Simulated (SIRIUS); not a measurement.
# Zr2Cu (I4/mmm) in SIRIUS: tuning threads

Aim: find the choice of threads that runs Zr2Cu fastest, at PBE. This setting moves, with any that are tied to it; all else stays.

All numbers are computed with SIRIUS 7.10.0; they aren't measurements. Logs are shortened: lines on timing, memory, paths and dates and some standing lists are left out, and cuts for length are marked. The log counts tension as positive stress, the text compression.

### 1 The structure

The structure is tetragonal, space group I4/mmm (No. 139). The conventional cell has a = 3.222 Å, b = 3.222 Å, c = 11.178 Å, α = 90.00°, β = 90.00°, γ = 90.00°. Zr (site symmetry 4mm) has 4 Cu at 2.85 Å and 8 Zr at 3.13 to 3.22 Å as nearest neighbours. Cu (site symmetry 4/mmm) is surrounded by 8 Zr at 2.85 Å and 4 Cu at 3.22 Å.

The cell comes from a database or a generator and needn't be the stable form of this composition.

### 2 With threads 1

sirius.json reads:

```json
{
  "control": {
    "processing_unit": "cpu",
    "verbosity": 2,
    "num_bands_to_print": 31,
    "print_forces": true,
    "print_stress": true
  },
  "parameters": {
    "electronic_structure_method": "pseudopotential",
    "xc_functionals": ["XC_GGA_X_PBE", "XC_GGA_C_PBE"],
    "gk_cutoff": 9.6,
    "pw_cutoff": 19.2,
    "ngridk": [5, 5, 5],
    "shiftk": [0, 0, 0],
    "smearing": "fermi_dirac",
    "smearing_width": 0.0018374661,
    "num_bands": 31,
    "num_mag_dims": 0,
    "num_dft_iter": 100,
    "energy_tol": 1e-08,
    "density_tol": 1e-06
  },
  "iterative_solver": {
    "type": "davidson",
    "min_tolerance": 1e-09,
    "tolerance_scale": [0.1, 0.25]
  },
  "mixer": {
    "type": "anderson",
    "beta": 0.7,
    "max_history": 8
  },
  "settings": {
    "tol_ne": 1e-10,
    "pseudo_grid_cutoff": 6.5
  },
  "unit_cell": {
    "lattice_vectors": [
      [-0.266893130368, 0.266893130368, 0.926032458354],
      [0.266893130368, -0.266893130368, 0.926032458354],
      [0.266893130368, 0.266893130368, -0.926032458354]
    ],
    "lattice_vectors_scale": 11.4054602982,
    "atom_coordinate_units": "lattice",
    "atom_types": ["Zr", "Cu"],
    "atom_files": {
      "Zr": "Zr.json",
      "Cu": "Cu.json"
    },
    "atoms": {
      "Zr": [
        [0.65372506, 0.65372506, 0.0],
        [0.34627494, 0.34627494, 0.0]
      ],
      "Cu": [
        [0.0, 0.0, 0.0]
      ]
    }
  }
}
```

Potentials or basis: PseudoDojo 0.4.1 PBE standard (scalar relativistic).

Started as:

```bash
upf_to_json Zr.upf
upf_to_json Cu.upf
OMP_NUM_THREADS=1 sirius.scf --input=sirius.json --output=out.json --task=0
```

Run time: 5 min. Hardware: 1 thread of Arm Neoverse N1, host not shared.

The calculation hadn't finished when its time ran out.

### 3 With threads 2

sirius.json is that of step 2.

Potentials or basis: PseudoDojo 0.4.1 PBE standard (scalar relativistic).

Started as:

```bash
upf_to_json Zr.upf
upf_to_json Cu.upf
OMP_NUM_THREADS=2 sirius.scf --input=sirius.json --output=out.json --task=0
```

It took 5 min on 2 threads of Arm Neoverse N1, host not shared.

The calculation hadn't finished when its time ran out.

### 4 With threads 4

sirius.json is that of step 3.

Started as:

```bash
upf_to_json Zr.upf
upf_to_json Cu.upf
OMP_NUM_THREADS=4 sirius.scf --input=sirius.json --output=out.json --task=0
```

Run time: 3.7 min. Hardware: 4 threads of Arm Neoverse N1, host not shared; peak memory 0.58 GiB.

Results (log left out):

| Quantity | Value |
| --- | --- |
| Free energy | -7914.9857 eV |
| Pressure | 0.9 GPa |
| Largest force | 0.059 eV/Å |
| Band gap on the k mesh | none (metal or under the smearing width) |

### 5 With threads 8

sirius.json is that of step 4.

Started as:

```bash
upf_to_json Zr.upf
upf_to_json Cu.upf
OMP_NUM_THREADS=8 sirius.scf --input=sirius.json --output=out.json --task=0
```

Run time: 3 min. Hardware: 8 threads of Arm Neoverse N1, host not shared; peak memory 0.6 GiB.

It converged, with:

* Free energy: -7914.9857 eV
* Pressure: 0.9 GPa
* Largest force: 0.059 eV/Å
* Band gap on the k mesh: none (metal or under the smearing width)

### 6 With threads 16

sirius.json is that of step 5.

Potentials or basis: PseudoDojo 0.4.1 PBE standard (scalar relativistic).

Started as:

```bash
upf_to_json Zr.upf
upf_to_json Cu.upf
OMP_NUM_THREADS=16 sirius.scf --input=sirius.json --output=out.json --task=0
```

It took 2.6 min on 16 threads of Arm Neoverse N1, host not shared; peak memory 0.6 GiB.

The run converged. Its results:

- Free energy: -7914.9857 eV
- Pressure: 0.9 GPa
- Largest force: 0.059 eV/Å
- Band gap on the k mesh: none (metal or under the smearing width)

### 7 With threads 32

sirius.json is that of step 6.

Started as:

```bash
upf_to_json Zr.upf
upf_to_json Cu.upf
OMP_NUM_THREADS=32 sirius.scf --input=sirius.json --output=out.json --task=0
```

It took 2.5 min on 32 threads of Arm Neoverse N1, host not shared; peak memory 0.55 GiB.

The run converged. Its results:

```
Free energy            : -7914.9857 eV
Pressure               : 0.9 GPa
Largest force          : 0.059 eV/Å
Band gap on the k mesh : none (metal or under the smearing width)
```

### 8 With threads 56

sirius.json is that of step 7.

Potentials or basis: PseudoDojo 0.4.1 PBE standard (scalar relativistic).

Started as:

```bash
upf_to_json Zr.upf
upf_to_json Cu.upf
OMP_NUM_THREADS=56 sirius.scf --input=sirius.json --output=out.json --task=0
```

What it wrote:

```text
[info] SIRIUS version : 7.10.0
[info] number of MPI ranks           : 1
[info] MPI grid                      : 1 1
[info] maximum number of OMP threads : 56
[fft] FFT context for density and potential
[fft] =====================================
[fft]   comm size                             : 1
[fft]   plane wave cutoff                     : 19.2
[fft]   grid size                             : 72 72 72   total : 373248
[fft]   grid limits                           : -35 36   -35 36   -35 36
[fft]   number of G-vectors within the cutoff : 23389
[fft]   local number of G-vectors             : 23389
[fft]   number of G-shells                    : 3379
[fft] FFT context for coarse grid
[fft] =====================================
[fft]   comm size                             : 1
[fft]   plane wave cutoff                     : 19.2
[fft]   grid size                             : 72 72 72   total : 373248
[fft]   grid limits                           : -35 36   -35 36   -35 36
[fft]   number of G-vectors within the cutoff : 23389
[fft]   local number of G-vectors             : 23389
[fft]   number of G-shells                    : 3379
[unit cell] lattice vectors
[unit cell]   a1 :      -3.0440390023      3.0440390023     10.5618264386
[unit cell]   a2 :       3.0440390023     -3.0440390023     10.5618264386
[unit cell]   a3 :       3.0440390023      3.0440390023    -10.5618264386
[unit cell] reciprocal lattice vectors
[unit cell]   b1 :       0.0000000000      1.0320474380      0.2974478583
[unit cell]   b2 :       1.0320474380      0.0000000000      0.2974478583
[unit cell]   b3 :       1.0320474380      1.0320474380     -0.0000000000
[unit cell] unit cell volume :       391.47086280 [a.u.^3]
[unit cell] 1/sqrt(omega)    :         0.05054175
[unit cell] MT volume        :         0.00000000 ( 0.00%)
[unit cell] IT volume        :       391.47086280 (100.00%)
[unit cell] number of atom types : 2
[unit cell] type id : 0 symbol : Zr mt_radius :  16.210000 num_atoms : 2
[unit cell] type id : 1 symbol : Cu mt_radius :  14.910000 num_atoms : 1
[unit cell] total number of atoms : 3
[unit cell] number of symmetry classes : 2
[unit cell] number of PAW atoms : 0
[unit cell] atom id  type id  class id             position                      vector_field
[unit cell] ------------------------------------------------------------------------------------------
[unit cell]      0        0        0      0.65373   0.65373   0.00000      0.00000   0.00000   0.00000
[unit cell]      1        0        0      0.34627   0.34627   0.00000      0.00000   0.00000   0.00000
[unit cell]      2        1        1      0.00000   0.00000   0.00000      0.00000   0.00000   0.00000
[unit cell] atom id         position (Cartesian, a.u.)
[unit cell] ---------------------------------------------
[unit cell]      0      -0.000000    0.000000   13.809061
[unit cell]      1       0.000000   -0.000000    7.314592
[unit cell]      2       0.000000    0.000000    0.000000
[... 349 lines left out ...]
[diagonalize] ik:   16   -3.606478   -2.041880   -2.041842   -2.039056   -1.245839   -1.242675   -0.444763   -0.442220   -0.431937   -0.429968   -0.429807   -0.424948    0.349880    0.399011    0.410650    0.415299    0.433768    0.434120    0.444481    0.507198    0.521028    0.569904    0.570647    0.599978    0.612754    0.645939    0.667659    0.694317    0.720793    0.767842    0.849212
[diagonalize] ik:   17   -3.606479   -2.041844   -2.041844   -2.039059   -1.246851   -1.242791   -0.445695   -0.433222   -0.433222   -0.431617   -0.424802   -0.424802    0.328283    0.389763    0.404783    0.405286    0.435187    0.435187    0.438901    0.497104    0.516904    0.553907    0.587748    0.587748    0.648662    0.674385    0.709155    0.709155    0.716858    0.755740    0.848387
[find] Charges and magnetic moments
[find] --------------------------------------------------------------------------------
[find] total charge          : 43.000000
[find] Energy
[find] --------------------------------------------------------------------------------
[find] valence_eval_sum               :     -21.15843818
[find] <rho|V^{XC}>                   :     -40.66150906
[find] <rho|E^{XC}>                   :     -43.33122834
[find] <mag|B^{XC}>                   :       0.00000000
[find] <rho|V^{H}>                    :     181.14144045
[find] one-electron contribution      :    -161.63836957 (Ha),    -323.27673913 (Ry)
[find] hartree contribution           :      90.57072022
[find] xc contribution                :     -43.33122834
[find] ewald contribution             :    -176.47101476
[find] PAW contribution               :       0.00000000
[find] smearing (-TS)                 :      -0.00052521
[find] SCF correction                 :       0.00005854
[find] Total energy                   :    -290.86983391 (Ha),    -581.73966781 (Ry)
[find] Free energy (E-TS)             :    -290.87035911 (Ha),    -581.74071822 (Ry)
[find] band gap (eV)                  :       0.00000000
[find] Efermi                         :       0.54949614
[find] iteration : 15, RMS : 4.599351881010e-07, energy difference : 5.295930805005e-09
[find] Hartree energy of density residual : 1.197306318409e-10
[find] bands are converged : true
[find] iterative solver converged : true
[find] converged after 16 SCF iterations!
[find] Charges and magnetic moments
[find] --------------------------------------------------------------------------------
[find] total charge          : 43.000000
[find] Energy
[find] --------------------------------------------------------------------------------
[find] valence_eval_sum               :     -21.15843818
[find] <rho|V^{XC}>                   :     -40.66150906
[find] <rho|E^{XC}>                   :     -43.33122834
[find] <mag|B^{XC}>                   :       0.00000000
[find] <rho|V^{H}>                    :     181.14144045
[find] one-electron contribution      :    -161.63836957 (Ha),    -323.27673913 (Ry)
[find] hartree contribution           :      90.57072022
[find] xc contribution                :     -43.33122834
[find] ewald contribution             :    -176.47101476
[find] PAW contribution               :       0.00000000
[find] smearing (-TS)                 :      -0.00052521
[find] SCF correction                 :       0.00005854
[find] Total energy                   :    -290.86983391 (Ha),    -581.73966781 (Ry)
[find] Free energy (E-TS)             :    -290.87035911 (Ha),    -581.74071822 (Ry)
[find] band gap (eV)                  :       0.00000000
[find] Efermi                         :       0.54949614
[ground_state] === stress tensor components [kbar] ===
[ground_state] === stress_kin ===
[ground_state] -57917.770357    0.000000    0.000000
[ground_state]     0.000000-57917.770357    0.000000
[ground_state]     0.000000    0.000000-58089.289274
[ground_state] === stress_har ===
[ground_state] -26877.873605    0.000000    0.000000
[ground_state]     0.000000-26877.873605    0.000000
[ground_state]     0.000000    0.000000-14312.722008
[ground_state] === stress_ewald ===
[ground_state] 39970.803975   -0.000000   -0.000000
[ground_state]    -0.00000039970.803975   -0.000000
[ground_state]    -0.000000   -0.00000052685.269774
[ground_state] === stress_vloc ===
[ground_state] 28513.280375   -0.000000   -0.000000
[ground_state]    -0.00000028513.280375   -0.000000
[ground_state]    -0.000000   -0.000000 3363.119064
[ground_state] === stress_xc ===
[ground_state] -1653.110139    0.000000    0.000000
[ground_state]     0.000000-1653.110139    0.000000
[ground_state]     0.000000    0.000000-1653.631322
[ground_state] === stress_core ===
[ground_state] 10718.193469   -0.000000   -0.000000
[ground_state]    -0.00000010718.193469   -0.000000
[ground_state]    -0.000000   -0.00000010721.313968
[ground_state] === stress_nonloc ===
[ground_state]  7239.224305   -0.000000   -0.000000
[ground_state]    -0.000000 7239.224305   -0.000000
[ground_state]    -0.000000   -0.000000 7274.061154
[ground_state] === stress_us_nl ===
[ground_state]  7239.224305   -0.000000   -0.000000
[ground_state]    -0.000000 7239.224305   -0.000000
[ground_state]    -0.000000   -0.000000 7274.061154
[ground_state] === stress_total ===
[ground_state]    -7.251977   -0.000000    0.000000
[ground_state]    -0.000000   -7.251977    0.000000
[ground_state]     0.000000    0.000000  -11.878644
[ground_state] ==== total Forces in Ha/bohr =====
[ground_state] atom:    0, force:      -0.0000000     -0.0000000     -0.0011494
[ground_state] atom:    1, force:       0.0000000     -0.0000000      0.0011494
[ground_state] atom:    2, force:       0.0000000      0.0000000      0.0000000
[ground_state] ==== ultrasoft contribution from Qij =====
[ground_state] atom:    0, force:       0.0000000      0.0000000      0.0000000
[ground_state] atom:    1, force:       0.0000000      0.0000000      0.0000000
[ground_state] atom:    2, force:       0.0000000      0.0000000      0.0000000
[ground_state] ==== non-local contribution from Beta-projector =====
[ground_state] atom:    0, force:       0.0000000     -0.0000000      0.0050728
[ground_state] atom:    1, force:       0.0000000     -0.0000000     -0.0050728
[ground_state] atom:    2, force:       0.0000000      0.0000000      0.0000000
[ground_state] ==== contribution from local potential =====
[ground_state] atom:    0, force:       0.0000000      0.0000000     -6.4881292
[ground_state] atom:    1, force:       0.0000000      0.0000000      6.4881292
[ground_state] atom:    2, force:       0.0000000      0.0000000      0.0000000
[ground_state] ==== contribution from core density =====
[ground_state] atom:    0, force:       0.0000000     -0.0000000     -0.0023402
[ground_state] atom:    1, force:       0.0000000     -0.0000000      0.0023402
[ground_state] atom:    2, force:       0.0000000      0.0000000      0.0000000
[ground_state] ==== Ewald forces from ions =====
[ground_state] atom:    0, force:      -0.0000000     -0.0000000      6.4842462
[ground_state] atom:    1, force:       0.0000000      0.0000000     -6.4842462
[ground_state] atom:    2, force:       0.0000000      0.0000000      0.0000000
[~DFT_ground_state] local op. applied: 26437
[~DFT_ground_state] evp. work count: 4074.75
[~DFT_ground_state] number of iterative solver steps: 1089
```

Wall time 2.5 min (56 threads of Arm Neoverse N1, host not shared); peak memory 0.59 GiB.

Results:

```
Free energy            : -7914.9857 eV
Pressure               : 0.9 GPa
Largest force          : 0.059 eV/Å
Band gap on the k mesh : none (metal or under the smearing width)
```

### 9 Summary

```csv
threads,energy less the last converged row (meV/atom),SCF cycles,wall time (s),peak memory (GiB)
1,timed out after 300 s,-,-,-
2,timed out after 300 s,-,-,-
4,0.00,16,220,0.58
8,0.00,16,180,0.6
16,0.00,16,160,0.6
32,0.00,16,150,0.55
56,0.00,16,150,0.59
```

Fastest here: 56 (150 s), level within noise with 8, 16, 32; slowest of those that converged: 4 (220 s). These are single runs, one after another on one machine, so differences under about a fifth mean little.

Caveats: all runs use coarse meshes.
